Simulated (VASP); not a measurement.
NbIr:

```
Ir Nb
1.0
     2.85035    0.00000    0.00000
     0.00000    2.85035    0.00000
     0.00000    0.00000    3.86100
Ir Nb
1 1
Direct
  0.00000 0.00000 0.00000
  0.50000 0.50000 0.50000
```

| Quantity | Value |
| --- | --- |
| Program | VASP 6.6.1 |
| Task | relaxation of cell and atoms |
| Functional | optB88-vdW |
| Potentials or basis | VASP PAW PBE potentials, release 64 (Ir, Nb_sv) |
| Cutoff | 600 eV |
| k mesh | 9 × 9 × 7 |
| Occupations | fermi-dirac, width 0.05 eV |
| Spin | no spin polarisation |

At the start: pressure 7.2 GPa; volume 15.68 Å³/atom.

Problem. Where does the relaxation end?

Solution. Over 9 steps the energy falls by 8.9 meV/atom and the volume is 16.08 Å³/atom (+2.5 %); space group P4/mmm (No. 123, to 0.05 Å).

The path:
```tsv
step	energy change (eV)	largest force (eV/Å)	pressure (GPa)	volume (Å³)
1	0.0000	0.0000	7.18	31.37
2	0.1208	0.0000	-16.40	34.67
3	-0.0176	0.0000	-0.28	32.21
4	-0.0176	0.0000	-0.09	32.18
5	-0.0176	0.0000	0.02	32.16
6	-0.0179	0.0000	0.12	32.15
7	-0.0179	0.0000	0.13	32.15
8	-0.0178	0.0000	-0.27	32.20
9	-0.0179	0.0000	-0.01	32.16
```

Final structure:
```
CELL_PARAMETERS angstrom
2.86787 0.00000 0.00000
0.00000 2.86787 0.00000
0.00000 0.00000 3.91034
ATOMIC_POSITIONS crystal
Ir 0.00000 0.00000 0.00000
Nb 0.50000 0.50000 0.50000
```

Caveat: the PAW data sets were made with another functional, which shifts forces and pressure a little.

Timing: the optB88-vdW cell relaxation behind this (2 atoms in its input) took 4.3 min on one MPI rank of Intel Xeon Platinum 8488C (Sapphire Rapids). The command was `mpirun -np 1 vasp_std > vasp.out`. The host was shared, so the time is rough.
